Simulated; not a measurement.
Runs of the program on Bi2TeSe2 (Skippenite). The structure is trigonal, space group R-3m (No. 166). The conventional cell has a = 4.183 Å, b = 4.183 Å, c = 29.137 Å, α = 90.00°, β = 90.00°, γ = 120.00°. Bi (site symmetry 3m) is surrounded by 3 Se at 2.93 Å and 3 Te at 3.06 Å. Around Te (site symmetry -3m) lie 6 Bi at 3.06 Å. Se (site symmetry 3m) is surrounded by 3 Bi at 2.93 Å.

```tsv
task	level	cell	k mesh	cutoff (eV)	points for each segment of the path	mesh quality	gap on the mesh (eV)	pressure (GPa)	relaxed volume (Å³/atom)	largest force (eV/Å)
relaxation of cell and atoms	LDA	relaxed	7 × 7 × 7	420	-	not flagged	0.41	0.0	28.86	-
single point	PBE0	as given	4 × 4 × 4	420	-	coarse	1.44	2.8	-	(c)
band structure	PBEsol	as given	7 × 7 × 7	420	14	not flagged	(d)	1.9	-	1.79
relaxation of cell and atoms	r2SCAN	relaxed	7 × 7 × 7	500	-	not flagged	1.15	0.0	32.04	-
band structure	PBE	as given	7 × 7 × 7	420	14	not flagged	0.49	4.7	-	(b)
relaxation of cell and atoms	PBEsol	relaxed	7 × 7 × 7	420	-	not flagged	0.50	0.0	29.83	-
band structure	LDA	as given	7 × 7 × 7	420	14	not flagged	0.39	0.4	-	1.78
relaxation of cell and atoms	PBE	relaxed	7 × 7 × 7	420	-	not flagged	(a)	0.0	33.22	-
```

Alike in all rows: potentials or basis built-in PAW; no spin polarisation; smearing fermi-dirac 0.05 eV.

**Question.** Estimate the missing entries.

**Answer.** (a) 0.91; (b) 1.85; (c) 2.16; (d) 0.43.

Caveats: some runs use coarse meshes; spin-orbit coupling is left out, which as a rule narrows the gap of such compounds by several tenths of an eV; the PAW data sets come from PBE, with cores solved anew for the run's functional, which leaves a small shift of forces and pressure (some runs); odd divisions of the mesh miss points on the zone boundary, where band edges often lie, so the gap on the mesh can be too wide (some runs); the plane-wave basis is chosen anew once the cell has moved, so the energies of steps on either side of that aren't comparable (some runs); forces of over 1 eV/Å show positions far from the minimum, so gaps and moduli don't describe the material at rest (some runs); the thresholds are loose for stress (some runs).

A k mesh can miss the band edges, and the runs leave out spin-orbit coupling on Bi, Se, Te.

Cost: 8 timed runs behind this (inputs of 5 atoms) took 40 s to 3.6 min of wall time each (median 1.7 min), on 1 to 2 threads of Intel Xeon at 2.3 GHz or Intel Xeon at 2.7 GHz. Among them: PBE band structure, 40 s on one thread; PBEsol band structure, 40 s on one thread; PBEsol cell relaxation, 1.7 min on one thread; LDA cell relaxation, 1.7 min on one thread; PBE0 single point, 3.2 min on 2 threads; r2SCAN cell relaxation, 3.6 min on one thread. Launch command of the longest: `dft run input.yaml --threads 1 --pin off --max-ram 3584MiB --backend cpu --events-out ev --progress --plain --runs-dir out`. Each time covers all that its run computed. The hosts were shared, and the program was a development build.
